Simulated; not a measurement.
The system is Zr2CN.

```
CELL_PARAMETERS angstrom
1.64498 0.94973 5.37262
-1.64498 0.94973 5.37262
0.00000 -1.89946 5.37262
ATOMIC_POSITIONS crystal
Zr 0.25093 0.25093 0.25093
Zr 0.74907 0.74907 0.74907
N 0.50000 0.50000 0.50000
C 0.00000 0.00000 0.00000
```

The cell comes from a database or a generator and needn't be the stable form of this composition.

Base run:

```yaml
Program: an electronic-structure code
Functional: LDA
Potentials_or_basis: built-in PAW
Cutoff: "420 eV (not typed: the program's choice for these potentials)"
k_mesh: 9 × 9 × 9
Occupations: fermi-dirac, width 0.05 eV
Spin: no spin polarisation
```

Its results: band gap on the k mesh none (metal or under the smearing width); pressure -10.3 GPa; largest force 0.106 eV/Å.

Q: The run is repeated on the same cell with these changes: functional from LDA to r2SCAN; cutoff from 420 eV (not typed: the program's choice for these potentials) to 500 eV (not typed: the program's choice for these potentials). What comes out?

A: Band gap on the k mesh none (metal or under the smearing width); pressure -0.2 GPa; largest force 0.013 eV/Å.

Caveats: the PAW data sets come from PBE, with cores solved anew for the run's functional, which leaves a small shift of forces and pressure.

Wall time of the runs with 4 atoms in the input: LDA band structure, 6.3 s; r2SCAN band structure, 11 s. They ran on 2 threads of Intel Xeon Platinum 8259CL (Skylake/Cascade Lake). This isn't a like-for-like benchmark. The hosts were shared with other jobs. The program was a development build.
